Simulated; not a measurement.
Input for the program (plane-wave DFT, PAW):

```yaml
crystal:
  lattice:
    - [1.8302359646, 1.0566872268, 6.361976129]
    - [-1.8302359646, 1.0566872268, 6.361976129]
    - [0.0, -2.1133744537, 6.361976129]
  atoms:
    - { symbol: Li, position: [0.0, 0.0, 0.0] }
    - { symbol: Sc, position: [0.5, 0.5, 0.5] }
    - { symbol: S, position: [0.7574528673, 0.7574528673, 0.7574528673] }
    - { symbol: S, position: [0.2425471327, 0.2425471327, 0.2425471327] }
basis:
  ecutwfc: 420
kpoints:
  mp_grid: { grid: [9, 9, 9] }
hamiltonian:
  xc: pbe
scf:
  occupations: { method: gaussian, width: 0.02 }
output:
  forces: true
  stress: true
  eigenvalues: true
```

Run as
```bash
dft run input.yaml --threads 1 --pin off --max-ram 1331MiB --backend cpu --events-out ev --progress --plain --runs-dir out
```

All numbers below come from DFT PBE, scalar-relativistic, plane waves, PAW.

Part of what the program printed, abridged (final results; tables in files aren't shown):

```
SCF 1 converged in 6 iterations: F = -4151.718868 eV  dr2 = 1.01e-9
SCF converged after 6 iterations
Free energy (F): -4151.718868 eV
Harris-Foulkes:  -4151.718868 eV  (|F-HF|=1.94e-9)
Internal energy: -4151.718868 eV  (E = F + TS)
E sigma→0 (E₀):  -4151.718868 eV
Fermi energy:    6.840069 eV
--- Per-component energies (eV) ---
  E_band       = -268.868840
  E_kinetic    = 499.597746
  E_local      = -1456.928166  (includes V_loc(G=0)·N_el)
  E_nonlocal   = 103.270975
  E_hartree    = 522.163575
  E_xc         = -312.386824
  E_vxc        = -321.938257  (∫ρ·V_xc dr)
  E_paw        = -2176.211036  (= ΣΔE_a)
  E_vpaw       = -137.198521  (= ΣTr[D̂ρ^β])
  E_aug_tail   = 0.000031  (compensation charges beyond the density's cutoff)
  E_ewald      = -1331.225168
  E_smearing   =  0.000000  (= −TS)
--- Forces (eV/Å), atoms counted from 1 ---
  atom   1  Li     0.00000000     0.00000000     0.00000000
  atom   2  Sc     0.00000000     0.00000000     0.00000000
  atom   3  S      0.00000000     0.00000000    -0.49020892
  atom   4  S      0.00000000     0.00000000     0.49020892
--- Stress (GPa, compression-positive) ---
        1.770910       0.000000       0.000000
        0.000000       1.770910       0.000000
        0.000000       0.000000      -1.267957
  P = ⅓ Tr σ = 0.7580 GPa (7.580 kbar)
--- Band table (eV; the first three rows and the last of 85) ---
  k-point 0: bands = ["-42.8893", "-39.3933", "-21.5313", "-21.4594", "-21.4594", "-6.4089", "-5.3287", "1.8560", "4.2798", "4.2798", "5.5888", "6.0726", "6.0726", "8.4912", "8.4912", "8.7503", "10.6127"]
  k-point 1: bands = ["-42.8881", "-39.3932", "-21.5280", "-21.4748", "-21.4628", "-6.3004", "-5.3077", "2.0003", "3.9176", "4.2964", "5.3999", "5.7064", "5.8405", "8.4884", "8.7482", "8.8806", "10.1316"]
  k-point 2: bands = ["-42.8850", "-39.3928", "-21.5202", "-21.5127", "-21.4712", "-6.0080", "-5.2533", "2.3918", "3.3502", "4.1433", "4.3138", "5.4283", "5.4823", "8.3000", "9.1905", "9.2391", "10.0787"]
  k-point 84: bands = ["-42.8881", "-39.3932", "-21.5281", "-21.4748", "-21.4628", "-6.1507", "-5.5205", "2.9284", "3.4988", "4.3394", "4.7532", "5.3179", "5.7550", "8.4583", "8.7464", "9.1844", "10.1677"]
```

The calculation finished and met its thresholds.

Run time: the PBE single point behind this (4 atoms in its input) took 2.8 s (wall time) on one thread (processor not recorded). The program was a development build.
